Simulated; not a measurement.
# LiBr: a single-point run

The task is a single-point run on LiBr. The structure is shown as the input types it.

Computed with an electronic-structure code (density functional or hybrid calculation with the settings of its input, plane waves (as first typed), unless a step's input says otherwise).

6 further runs of the same task are left out: 1 for a known fault of the program, 5 that didn't finish.

### Step 1. Starting point

The structure is cubic, space group Fm-3m (No. 225). The conventional cell has a = 5.479 Å, b = 5.479 Å, c = 5.479 Å, α = 90.00°, β = 90.00°, γ = 90.00°. Li (site symmetry m-3m) has 6 Br at 2.74 Å as nearest neighbours. Br (site symmetry m-3m) is surrounded by 6 Li at 2.74 Å.

As a file:

```cif
data_structure
_symmetry_space_group_name_H-M 'P 1'
_symmetry_Int_Tables_number 1
_cell_length_a 3.8743
_cell_length_b 3.8743
_cell_length_c 3.8743
_cell_angle_alpha 60.000
_cell_angle_beta 60.000
_cell_angle_gamma 60.000
_cell_volume 41.12
loop_
_atom_site_label
_atom_site_type_symbol
_atom_site_fract_x
_atom_site_fract_y
_atom_site_fract_z
_atom_site_occupancy
Li1 Li 0.00000 0.00000 0.00000 1
Br1 Br 0.50000 0.50000 0.50000 1
```

### Step 2. Running it

Input file input.yaml:

```yaml
crystal:
  lattice:
    - [0.0, 2.7395485816, 2.7395485816]
    - [2.7395485816, 0.0, 2.7395485816]
    - [2.7395485816, 2.7395485816, 0.0]
  atoms:
    - { symbol: Li, position: [0.0, 0.0, 0.0] }
    - { symbol: Br, position: [0.5, 0.5, 0.5] }
kpoints:
  mp_grid: { grid: [4, 4, 4] }
hamiltonian:
  xc: hse06
scf:
  occupations: { method: fixed }
  n_extra_bands: 4
  max_iter: 69
output:
  forces: true
  stress: true
  eigenvalues: true
basis:
  ecutrho_ratio: 1
```

Started as:

```bash
> dft run input.yaml --threads 4 --pin off --max-ram 3686MiB --backend cpu --events-out ev --progress --plain --runs-dir out
```

**Question.** How will this run end, and is anything wrong with its input?

The run converged and reported no error, with warnings (cutoff below recommended, stress exchange threshold loose, stress scf threshold loose). Its log warns: «basis.ecutrho_ratio = 1 (ecutrho = 420 eV) is below the records' recommended 1680 eV»

The suspect setting: basis.ecutrho_ratio is 1. The grid or cutoff for the density and potential is too coarse for the wavefunction basis: a density holds Fourier components up to twice the waves' wavevector.

The test: delete basis.ecutrho_ratio (the default then holds).

Of two timed runs behind this (inputs of 2 atoms), the shorter took 3.7 s of wall time and the longer 5 s, on 4 threads of Intel Xeon Platinum 8259CL (Skylake/Cascade Lake). Of these: HSE06 single point, 5 s. The hosts were shared with other jobs. The program was a development build.
